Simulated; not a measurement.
Settings compared: KHF₂

The command:

```bash
dft run input.yaml --threads 1 --pin off --max-ram 2560MiB --backend cpu --events-out ev --progress --plain --runs-dir out
```

Input:

```yaml
crystal:
  lattice:
    - [-2.853084, 2.853084, 3.42672]
    - [2.853084, -2.853084, 3.42672]
    - [2.853084, 2.853084, -3.42672]
  atoms:
    - { symbol: K, position: [0.0, 0.0, 0.0] }
    - { symbol: K, position: [0.5, 0.5, 0.0] }
    - { symbol: H, position: [0.5, 0.0, 0.5] }
    - { symbol: H, position: [0.0, 0.5, 0.5] }
    - { symbol: F, position: [0.6408, 0.1408, 0.7816] }
    - { symbol: F, position: [0.1408, 0.3592, 0.5] }
    - { symbol: F, position: [0.3592, 0.8592, 0.2184] }
    - { symbol: F, position: [0.8592, 0.6408, 0.5] }
  symmetry: { tolerance: 0.0003 }
kpoints:
  mp_grid: { grid: [5, 5, 5], shift: [0, 0, 0] }
magnetization:
  spin_polarized: false
scf:
  occupations: { method: fermi_dirac }
hamiltonian:
  pseudopotentials: { kind: paw }
  xc: pbe
basis:
  ecutwfc: 420
output:
  forces: true
  stress: true
  eigenvalues: true
```

Origin of the cell: a database entry, scaled a little.

The smearing width isn't typed, so it takes its default of 0.1 eV.

Output of this run (shortened):

```
SCF iter   1: F=—  HF=-6344.773515 eV  Δρ=1.12e-3  dr2=4.83e-4  defer=7
SCF iter   2: F=—  HF=-6344.775363 eV  Δρ=5.61e-4  dr2=1.32e-4  defer=9
SCF iter   3: F=—  HF=-6344.776074 eV  Δρ=2.72e-4  dr2=3.12e-5  defer=3
SCF iter   4: F=—  HF=-6344.776290 eV  Δρ=3.77e-5  dr2=1.03e-6  defer=3
SCF iter   5: F=-6344.776291 eV  HF=-6344.776291 eV  Δρ=8.90e-6  dr2=9.19e-8  defer=3
SCF iter   6: F=-6344.776291 eV  HF=-6344.776291 eV  Δρ=1.67e-6  dr2=2.32e-9
SCF 1 converged in 6 iterations: F = -6344.776291 eV  dr2 = 2.32e-9
SCF converged after 6 iterations
Free energy (F): -6344.776291 eV
Harris-Foulkes:  -6344.776291 eV  (|F-HF|=1.02e-9)
Internal energy: -6344.776291 eV  (E = F + TS)
E sigma→0 (E₀):  -6344.776291 eV
Fermi energy:    3.376163 eV
--- Per-component energies (eV) ---
  E_band       = -405.420126
  E_kinetic    = 1380.997592
  E_local      = -4048.919844  (includes V_loc(G=0)·N_el)
  E_nonlocal   = 324.173776
  E_hartree    = 1517.413825
  E_xc         = -613.440987
  E_vxc        = -770.192056  (∫ρ·V_xc dr)
  E_paw        = -2369.394039  (= ΣΔE_a)
  E_vpaw       = -326.313624  (= ΣTr[D̂ρ^β])
  E_aug_tail   = 0.006692  (compensation charges beyond the density's cutoff)
  E_ewald      = -2535.613305
  E_smearing   = -0.000000  (= −TS)
  Σ components = -6344.776291   (vs F -6344.776291, Δ=0.00e0)
--- Forces (eV/Å), atoms counted from 1 ---
  atom   1  K     -0.000000    -0.000000     0.000000
  atom   2  K     -0.000000     0.000000     0.000000
  atom   3  H      0.000000     0.000000     0.000000
  atom   4  H      0.000000     0.000000     0.000000
  atom   5  F     -0.903807    -0.903807     0.000000
  atom   6  F      0.903807    -0.903807     0.000000
  atom   7  F      0.903807     0.903807    -0.000000
  atom   8  F     -0.903807     0.903807     0.000000
  max |Σ_I F_I| component: 2.17e-19 eV/Å
--- Stress (GPa, compression-positive) ---
       27.049312       0.000000      -0.000000
        0.000000      27.049312       0.000000
        0.000000      -0.000000       1.572939
  P = ⅓ Tr σ = 18.5572 GPa (185.572 kbar)
```

The same input was run again with these changes:

1. `kpoints.mp_grid.grid` [5, 5, 5] → [3, 3, 3]; `scf.mixing.algorithm` default → broyden; `scf.mixing.beta` default → 0.5; `scf.mixing.ndim` default → 16
2. `basis.ecutwfc` 420 → "36.7 Ry"
3. `hamiltonian.dispersion` default → d3bj; `hamiltonian.pseudopotentials` { kind: paw } → { kind: nc, accuracy: standard }
4. `scf.algorithm` default → density_mixing

| run | end | SCF iterations | P (GPa) | max force component (eV/Å) | moment (μB) | ΔE(σ→0) (meV/atom) |
| --- | --- | --- | --- | --- | --- | --- |
| base | converged | 6 | 18.56 | 0.904 | – | 0 |
| 1 | converged | 5 | 18.56 | 0.904 | – | -0.09 |
| 2 | converged | 6 | 18.55 | 0.908 | – | -2.75 |
| 3 | converged | 8 | 18.44 | 1.186 | – | – |
| 4 | converged | 6 | 18.56 | 0.904 | – | 0.00 |

Energies are compared only where functional, datasets, charge and starting cell are the same.

Run 3: the cutoff lies below the datasets' advice.

Time of the base run: 3.3 s on 1 thread of Arm Neoverse V2 (shared host), peak memory 0.34 GiB, from the program's own first density.
